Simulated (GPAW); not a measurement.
Runs of GPAW 26.7.0 on SiO2. The structure is tetragonal, space group P4_2/mnm (No. 136). Conventional cell: a = 4.233 Å, b = 4.233 Å, c = 2.693 Å, α = 90.00°, β = 90.00°, γ = 90.00°. Around Si (site symmetry mmm) lie 6 O at 1.78 to 1.84 Å. O (site symmetry m2m) has 3 Si at 1.78 to 1.84 Å as nearest neighbours. The cell comes from a database or a generator and needn't be the stable form of this composition.

```tsv
task	level	potentials or basis	cell	k mesh	band path	band points	optimizer	fmax	max steps	gap on the mesh (eV)	pressure (GPa)	relaxed volume (Å³/atom)	largest force (eV/Å)
band structure	PBE	GPAW PAW data sets (gpaw-data 1.2.1), pw	as given	5 × 5 × 8	GXMGZRAZ,XR,MA	60	-	-	-	(c)	(a)	-	0.09
relaxation of cell and atoms	PBEsol+D3	PAW data sets generated in the run's folder for this functional, pw	relaxed	5 × 5 × 7	-	-	BFGS	0.02 eV/Å	60	(b)	0.1	7.89	0.02
band structure	r2SCAN	GPAW PAW data sets (gpaw-data 1.2.1), pw	as given	5 × 5 × 8	GXMGZRAZ,XR,MA	60	-	-	-	6.08	-6.4	-	0.04
relaxation of cell and atoms	PBEsol	PAW data sets generated in the run's folder for this functional, pw	relaxed	5 × 5 × 7	-	-	BFGS	0.02 eV/Å	60	5.16	0.1	7.95	0.01
```

Alike in all rows: no spin polarisation; cutoff (eV) 800; smearing fermi-dirac 0.05 eV.

Task: Fill in the values left out.

Result: (a) 3.6; (b) 5.29; (c) 5.07.

Caveats: the real-space grid changes only in steps as the cell moves (some runs); an odd mesh through Γ misses points on the zone boundary, where band edges often lie (some runs); the PAW data sets were made with another functional, which shifts forces and pressure a little (some runs).

Not every run made on this cell is shown here.

Wall times with 6 atoms in the input: PBE band structure, 92 s; r2SCAN band structure, 4 min; PBEsol cell relaxation, 9.5 min; PBEsol+D3 cell relaxation, 9.7 min. They ran on one thread of Arm Neoverse V2 or Intel Xeon at 2.5 GHz (Skylake/Cascade Lake). The times give a sense of scale, and aren't a controlled comparison. The hosts were shared with other jobs.
